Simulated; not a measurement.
## MnBr2 under changes of volume

One of the cells (26.075 Å³/atom); the others are scaled copies at fixed shape and fractional positions:

```
Br Mn
1.0
     3.82000    0.00000    0.00000
    -1.91000    3.30822    0.00000
     0.00000    0.00000    6.19000
Br Mn
2 1
Direct
  0.66667 0.33333 0.75000
  0.33333 0.66667 0.25000
  0.00000 0.00000 0.00000
```

```yaml
Program: an electronic-structure code
Functional: LDA
Potentials_or_basis: built-in PAW
Cutoff: "420 eV (not typed: the program's choice for these potentials)"
k_mesh: 8 × 8 × 5
Occupations: fermi-dirac, width 0.05 eV
Spin: collinear spin, ferromagnetic start
Starting_moments: "[0.0, 0.0, 4.0] μB"
```

```tsv
volume (Å³/atom)	energy over the lowest point (meV/atom)	pressure (GPa)	gap on the mesh (eV)	largest force (eV/Å)
24.511	0.00	-0.9	0.86	0.210
25.032	4.43	-1.9	0.94	0.331
25.554	11.94	-2.7	1.03	0.443
26.075	?	?	?	?
26.597	34.82	-4.2	1.17	0.641
27.118	49.61	-4.8	1.24	0.729
27.640	66.29	-5.4	1.30	0.810
```

Question: What does the run at 26.075 Å³/atom give?

Answer: Energy over the lowest point 22.17 meV/atom; pressure -3.5 GPa; gap on the mesh 1.10 eV; largest force 0.546 eV/Å.

Worked out: A Birch-Murnaghan fit of order 3 (a polynomial in V^(-2/3)) to the other rows has its minimum at 24.11 Å³/atom, just outside them, with B0 = V·E''(V) = 54 GPa and B' = 4.6 at fixed shape and positions, which overstates the stiffness. It gives 22.17 meV/atom at 26.075 Å³/atom, against the run's 22.17, and -dE/dV = -3.5 GPa, against -3.5. A parabola through the other rows of the gap, of slope 3.66 eV per unit of ln V there, gives 1.10 eV, against the run's 1.10.

Energies are extrapolated to zero smearing.

Caveats: odd divisions of the mesh miss points on the zone boundary, where band edges often lie, so the gap on the mesh can be too wide; the cell's inner coordinates are idealised or old, which leaves forces on the atoms; the PAW data sets come from PBE, with cores solved anew for the run's functional, which leaves a small shift of forces and pressure.

A mesh can miss the band edges. Spin-orbit coupling on Br is left out.

Run times: 7 timed runs behind this (LDA single point; inputs of 3 atoms) needed 5.3 to 10 s of wall time each (median 8.6 s), on 2 threads of AMD EPYC 7R43 (Zen 3). Launch command: `dft run input.yaml --threads 2 --pin off --max-ram 5632MiB --backend cpu --events-out ev --progress --plain --runs-dir out`. The hosts were shared with other jobs. The program was a development build.
